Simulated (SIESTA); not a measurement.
CaC2:

```
Ca C
1.0
    -1.93430    1.93430    3.20211
     1.93430   -1.93430    3.20211
     1.93430    1.93430   -3.20211
Ca C
1 2
Cartesian
  0.0000 0.0000 0.0000
  0.0000 0.0000 2.5752
  0.0000 0.0000 3.8290
```

The cell comes from a database or a generator and needn't be the stable form of this composition.

```yaml
Program: SIESTA 5.4.2
Task: single point
Functional: PBEsol
Potentials_or_basis: PseudoDojo 0.4 standard (PBEsol files)
Basis: DZP (energy shift 0.003 Ry; two zetas on semicore shells; d shell added on Ca)
Grid_cutoff: 800 Ry
Energy_shift: 0.003 Ry
k_mesh: 10 × 10 × 10
Occupations: fermi-dirac, width 0.05 eV
Spin: no spin polarisation
```

On this cell: pressure 2.4 GPa; largest force 3.509 eV/Å; band gap on the k mesh 1.24 eV, indirect (least direct gap 2.29 eV).

The same run follows on a disturbed copy (atoms moved at random, drawn with an rms of 0.05 Å):

```
Ca C
1.0
    -1.93430    1.93430    3.20211
     1.93430   -1.93430    3.20211
     1.93430    1.93430   -3.20211
Ca C
1 2
Direct
  0.00834 0.01677 0.01044
  0.40709 0.40719 0.99759
  0.60455 0.60581 0.00134
```

Problem. What does the disturbed cell give?

Solution. The energy moves by -2.1 meV/atom; pressure 2.1 GPa; largest force 3.289 eV/Å; band gap on the k mesh 1.23 eV, indirect (least direct gap 2.28 eV).

Forces on the atoms (eV/Å):
```
Ca  -0.096 -0.016 -0.027
C    0.041  0.004 -3.261
C    0.055  0.012  3.288
```

Stress tensor (GPa, compression positive):
```
-2.28  0.01  0.18
 0.01 -2.27  0.10
 0.18  0.10 10.87
```

Caveats: the basis of atomic orbitals isn't converged, which shifts pressures, moduli and gaps; forces of over 1 eV/Å show positions far from the minimum, so gaps and moduli don't describe the material at rest (some runs).

A k mesh can miss the band edges.

Run times: of two timed runs behind this (PBEsol single point; inputs of 3 atoms), the shorter took 53 s of wall time and the longer 58 s, on one thread of AMD EPYC 9R45 (Zen 5). Launch command: `siesta CaC2.fdf > CaC2.out 2>&1`. The hosts were shared with other jobs, which can slow a run.
